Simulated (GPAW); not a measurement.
SiC (Moissanite 3C), 2 atoms in the cell. Symmetry: F-43m, No. 216, cubic system. Conventional cell: a = 4.358 Å, b = 4.358 Å, c = 4.358 Å, α = 90.00°, β = 90.00°, γ = 90.00°. Around Si (site symmetry -43m) lie 4 C at 1.89 Å. C (site symmetry -43m) is surrounded by 4 Si at 1.89 Å. 

```yaml
Program: GPAW 26.7.0
Task: equation of state
Functional: vdW-DF2
Potentials_or_basis: GPAW PAW data sets (gpaw-data 1.2.1)
Cutoff: 800 eV
Basis: pw
k_mesh: 10 × 10 × 10
Occupations: fermi-dirac, width 0.05 eV
Spin: no spin polarisation
Maxiter: 150
Eos_scales: "[0.94, 0.96, 0.98, 1.0, 1.02, 1.04, 1.06]"
```

Potentials or basis: GPAW PAW data sets (gpaw-data 1.2.1), pw.

The run is started by

```bash
$ OMP_NUM_THREADS=1 python run.py
```

Hardware: 1 thread of Arm Neoverse V1, on a shared host.

Estimate the wall time of this run.

It took 87 s on 1 thread of Arm Neoverse V1 (shared host), peak memory 0.26 GiB. Counts: scf iterations 70, plane waves 1010, bands 11, k points 47.
